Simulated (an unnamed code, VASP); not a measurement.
Two plane-wave programs on ZnSe

```
Zn Se
1.0
     0.00000    2.83380    2.83380
     2.83380    0.00000    2.83380
     2.83380    2.83380    0.00000
Zn Se
1 1
Direct
  0.00000 0.00000 0.00000
  0.23236 0.26764 0.26764
```

Alike in both runs: task single point; functional PBEsol; k mesh 10 × 10 × 10; occupations gaussian, width 0.05 eV; no spin polarisation.

```csv
,VASP,unnamed code
version,VASP 6.6.1,unnamed code
potentials or method,"VASP PAW PBE potentials, release 64 (Zn, Se)","scalar-relativistic, plane waves, PAW"
plane-wave cutoff (eV),520,420
valence electrons in the cell,18,28
```

|  | VASP | unnamed code | unnamed code less VASP |
| --- | --- | --- | --- |
| gap on the k mesh at the Fermi level (eV) | 1.08 | 1.08 | -0.003 |
| pressure (GPa) | -0.6 | -0.9 | -0.26 |
| largest component of the traceless stress (GPa) | 1.85 | 1.80 | -0.052 |
| rms of the force components (eV/Å) | 0.314 | 0.309 | -0.0050 |

Atom by atom the forces differ by 0.005 eV/Å (rms over components). The two sets of potentials don't hold the same shells in valence.

Caveats: the PAW data sets were made with another functional, which shifts forces and pressure a little (VASP).

Cost of the runs:

- unnamed code: 11 s of wall time on 2 threads of an Intel Xeon 6975P-C (Granite Rapids), started by `dft run input.yaml --threads 2 --pin off --max-ram 4096MiB --backend cpu --events-out ev --progress --plain --runs-dir out`.

Each time is that of a single run on a shared host, so it is rough. A time includes anything else that the run computed. The unnamed code was a development build.
